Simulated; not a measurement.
GdTiGe

**The experiment.** The Crystallography Open Database holds a cell as deposited of tetragonal GdTiGe (space group P4/nmm), temperature not stated (1999): a, c = 4.069, 7.725 Å, 21.32 Å³/atom.

Method: PBE, scalar-relativistic; collinear spin; PAW, 420 eV, Γ-centred 8×8×4 mesh, 0.05 eV Gaussian smearing. The datasets are the program's generated set soft_2.

```
CELL_PARAMETERS angstrom
4.07000 0.00000 0.00000
0.00000 4.07000 0.00000
0.00000 0.00000 7.80811
ATOMIC_POSITIONS crystal
Gd 0.50000 0.00000 0.65372
Gd 0.00000 0.50000 0.34628
Ti 0.00000 0.00000 0.00000
Ti 0.50000 0.50000 0.00000
Ge 0.50000 0.00000 0.23667
Ge 0.00000 0.50000 0.76333
```

The chain of runs began from a cell as deposited in COD, expanded in volume.

Magnetic state: ferromagnetic, site spin moments Gd 7.12; Ti -0.48 μB.

The geometry was relaxed with PBE and stays fixed; the gap of the first row includes a band path, the others are on their meshes. A negative pressure means that the level wants a smaller cell.

| level | k-mesh | gap (eV) | P (GPa) | largest spin moment (μB) | f electrons (Löwdin) | rough cost (core-min) |
| --- | --- | --- | --- | --- | --- | --- |
| PBE | 8×8×4 | metal | 0.0 | 7.12 | 7.10 | – |
| PBE with spin–orbit coupling, moments started along [001] | 8×8×4 | metal | -0.1 | 6.74 | 7.10 | 15 |
| r²SCAN | 8×8×4, 500 eV | metal | -0.2 | 7.24 | 7.04 | 5 |
| PBEsol | 8×8×4 | metal | -3.7 | 7.11 | 7.10 | – |

**Question.** Give the gap, the largest spin moment and the pressure for LDA (8×8×4).

**Answer.** Gap zero (metallic), pressure -6.5 GPa, largest spin moment 7.07 μB.

**Reading the ladder.**

To first order a pressure P at this geometry moves the equilibrium volume by ΔV/V ≈ P/B0, with B0 = 81 GPa from PBE's equation of state: PBEsol −3.65/80.9 = −4.5 %, about 20.6 Å³/atom; LDA −6.52/80.9 = −8.1 %, about 19.8 Å³/atom (from 21.56). These are estimates, not relaxations, and those over 6 % overshoot where the cell shrinks, since it stiffens.

The database's cell has 21.32 Å³/atom; among these estimates PBE comes closest.

The pressures rise from LDA over PBEsol to PBE. The gradient terms favour an uneven density and so weaken the binding; PBEsol's are smaller than PBE's, and LDA has none.

**Comparison.** The computed cell (4.070, 7.808 Å, 21.56 Å³/atom) differs from the database's by +1.1 % in volume, about +0.4 % in length. The axes miss by +0.0 %, +1.1 %. PBE usually overestimates volumes by a few per cent.

Site moments are integrated over atomic spheres, and over Gaussian weights of 0.5 Å with spin–orbit coupling, which catches less, so rows with and without it don't compare exactly; the coupling itself also lowers spin moments.

Without a U the 4f levels of Gd lie too near the Fermi level, so their share of the states there, and what hangs on it, is overstated. The run wasn't fully tested for a lower electronic state.

Levels after the first row that show no cost went on from its state.

Pressures are a third of the stress tensor's trace; costs are rough, on shared cores (Intel(R) Xeon(R) Platinum 8259CL CPU @ 2.50GHz (Skylake/Cascade Lake)).

The Gd moment reflects a half-filled 4f shell with a small parallel contribution from polarised 5d states. Because this shell is compact and its exchange splitting large, the moment changes little among the scalar-relativistic functionals, even where their pressures differ strongly. The opposite moment on Ti probably arises from 3d-5d hybridisation: intra-atomic exchange aligns Gd 5d with 4f, while mixing with the higher-lying 5d states favours antiparallel 3d spin. Metallic behaviour fits the broad Ti 3d and Gd 5d bands expected here.

The volume error lies almost wholly along c, which suggests that the stacking of the layers is described less well than the spacing within them; the functional and the imposed magnetic order are both possible causes. The CeFeSi-type form of GdTiGe is known as an antiferromagnet, so the ferromagnetic solution shouldn't be read as its ground state. The Ti moment in particular may not survive a change of order, since the polarising fields from Gd layers on either side could cancel.
